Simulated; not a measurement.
SrHg: a run of the program with trial settings.

```yaml
crystal:
  lattice:
    - [3.8062879775, 0.0, 0.0]
    - [0.0, 3.8062879775, 0.0]
    - [0.0, 0.0, 3.8062879775]
  atoms:
    - { symbol: Sr, position: [0.5, 0.5, 0.5] }
    - { symbol: Hg, position: [0.0, 0.0, 0.0] }
basis:
  ecutwfc: 420
  ecutrho_ratio: 3
kpoints:
  mp_grid: { grid: [4, 2, 2] }
hamiltonian:
  xc: pbe
scf:
  occupations: { method: gaussian, width: 0.1 }
  max_iter: 300
output:
  forces: true
  stress: true
  eigenvalues: true
```

Command:

```bash
dft run input.yaml --threads 1 --pin off --max-ram 1331MiB --backend cpu --events-out ev --progress --plain --runs-dir out
```

Output, shortened (HF is the Harris–Foulkes energy, dr2 the density residual in eV):

```text
Warning: basis.ecutrho_ratio = 3 (ecutrho = 1260 eV) is below the records' recommended 1680 eV
Warning: crystal.symmetry: narrowed to the stabiliser of the k-point mesh — unitary ops 48 → 16; excluded 32 operations that carry a point of the 4×2×2 mesh (shift [0, 0, 0]) off the mesh (the run samples exactly the mesh kpoints.mp_grid names, as under crystal.symmetry.detect: false, and its converged state has the mesh's symmetry, not the crystal's …
Pseudopotential: Sr, paw, valence charge 10, recommended cutoff 420 eV (normal)
Pseudopotential: Hg, paw, valence charge 20, recommended cutoff 420 eV (normal)
Crystal: 2 atoms, lattice volume = 55.145 Å³
Basis set: ecut = 420 eV, 1045 PW (Γ), exchange–correlation on 48×48×48 points (8 copies of the dense FFT grid, shifted against one another)
Bands: 19, of which v1, the nominal top of the filled ones, is band 15 counted from 1 (14 counted from 0)
Symmetry: 16 space group operations
k-points: 9 of 16
Initial density: superposition of atomic densities, corrected by the library's trained network
SCF iter   1: HF=-17359.062425 eV  Δρ=6.29e-3  dr2=5.54e-2
SCF iter   2: HF=-17359.055400 eV  Δρ=3.75e-3  dr2=1.99e-2
SCF iter   3: HF=-17359.050538 eV  Δρ=8.18e-4  dr2=8.72e-4
SCF iter   4: HF=-17359.050459 eV  Δρ=3.75e-4  dr2=9.28e-5
SCF iter   5: HF=-17359.050490 eV  Δρ=1.19e-4  dr2=1.50e-5
SCF iter   6: HF=-17359.050488 eV  Δρ=2.73e-5  dr2=6.78e-7
SCF iter   7: F=-17359.050488 eV  HF=-17359.050488 eV  Δρ=7.86e-6  dr2=6.17e-8
SCF 1 converged in 7 iterations: F = -17359.050488 eV  dr2 = 6.17e-8
SCF converged after 7 iterations
Free energy (F): -17359.050488 eV
E sigma→0 (E₀):  -17359.043382 eV
Entropy (-TS):   -0.014212 eV (-7.106 meV/atom)
Fermi energy:    12.108273 eV
--- Forces (eV/Å), atoms counted from 1 ---
  atom   1  Sr     0.00000000    -0.00000000     0.00000000
  atom   2  Hg    -0.00000000     0.00000000     0.00000000
--- Stress (GPa, compression-positive) ---
        4.041455       0.000000       0.000000
        0.000000       5.741093       0.000000
        0.000000       0.000000       5.741093
  P = ⅓ Tr σ = 5.1745 GPa (51.745 kbar)
```

The inputs are trials, many of them unsound on purpose. Their numbers show the effect of the settings and aren't properties of the material.

Cost: of two timed runs behind this (PBE single point; inputs of 2 atoms), the shorter needed 1.7 s of wall time and the longer 1.8 s, on one thread (processor not recorded). The program was a development build.
